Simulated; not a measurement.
Runs of the program on InTe. Symmetry: Fm-3m, No. 225, cubic system. The conventional cell has a = 6.160 Å, b = 6.160 Å, c = 6.160 Å, α = 90.00°, β = 90.00°, γ = 90.00°. Around Te (site symmetry m-3m) lie 6 In at 3.08 Å. Around In (site symmetry m-3m) lie 6 Te at 3.08 Å.

```csv
task,level,potentials or basis,spin,cell,k mesh,cutoff (eV),smearing,relax f tol,relax max displacement,scf lower state search,sphere radius (all atoms),basis error allowed,other keys,gap on the mesh (eV),pressure (GPa),moment (μB)
phonons,PBE-PBEsol,"all-electron LAPW, inner shells corrected to Dirac's equation","collinear, random start",as given,8 × 8 × 8,233,gaussian 0.1 eV,-,-,-,-,0.0005 eV/atom,-,none,-,0.00
relaxation of the atoms,r2SCAN+D3(BJ),"all-electron LAPW, scalar-relativistic",off,atoms relaxed from: cell strained at random,6 × 6 × 6,-,tetrahedron,0.001,0.5,off,-,0.001 eV/atom,relax.f_tol = 0.001; relax.max_displacement = 0.5; …,none,0.9,-
single point,r2SCAN+rVV10,all-electron PAW datasets made for the crystal,"collinear, program default start",as given,8 × 8 × 8,240,fermi-dirac 0.05 eV,-,-,-,-,-,-,none,0.9,0.00
relaxation of the atoms,Slater exchange only,"all-electron LAPW, point nuclei",off,atoms relaxed from: cell strained at random at fixed volume,6 × 6 × 6,-,fermi-dirac 0.05 eV,-,-,-,-,0.0005 eV/atom,-,-,2.0,-
relaxation of cell and atoms,PBEsol+D3(BJ),"all-electron LAPW, scalar-relativistic","collinear, ferromagnetic start",relaxed,8 × 8 × 8,-,methfessel-paxton 0.025 eV,-,-,-,-,0.001 eV/atom,-,-,0.0,(a)
single point,PBEsol+D3(BJ)+ATM,all-electron PAW datasets made for the crystal,"collinear, random start",as given,8 × 8 × 8,240,fermi-dirac 0.1 eV,-,-,-,-,-,-,none,-1.8,0.00
single point,PBE-LYP,"all-electron LAPW, relativistic spinors","SOC, no magnetisation",cell squeezed,6 × 6 × 6,414,fermi-dirac 0.1 eV,-,-,-,1.144 Å,0.001 eV/atom,hamiltonian.pseudopotentials.lapw.muffin_tin_radii = 1.144,none,29.2,-
```

Estimate the missing entries.

(a) 0.05.

Caveats: pairwise dispersion overbinds metals, which lowers pressure and volume (some runs); the relaxation stopped at its first step, so nothing moved (some runs); the k mesh is thin for a metal, which can move the energy by tens of meV per atom (some runs); the program listed the state as in doubt (some runs); with tetrahedron occupations forces and stress needn't match the slope of the energy (some runs); the dispersion damping was fitted for another functional or another form of the correction (some runs); the starting moments weren't kept (some runs).

A k mesh can miss the band edges, and rows without SOC leave out spin-orbit coupling on In, Te.

A gap of «none» marks a metal or a gap under the smearing width.

The runs don't all hold the same shells in valence.

Runs at the PBE level aren't shown here.

Cost: 7 timed runs behind this took 25 s to 1.9 min of wall time each (median 60 s), on one thread of various AMD EPYC, Arm Neoverse and Intel Xeon processors. Of these: r2SCAN+D3(BJ) relaxation (2 atoms), 60 s; PBE-LYP single point with spin-orbit coupling (2 atoms), 93 s; PBEsol+D3(BJ) cell relaxation (2 atoms), 93 s; PBE-PBEsol phonon run, 1.9 min. Launch command: `dft run input.yaml --threads 1 --pin off --max-ram 2560MiB --backend cpu --events-out ev --progress --plain --runs-dir out`. This isn't a like-for-like benchmark. The hosts were shared, and the program was a development build.
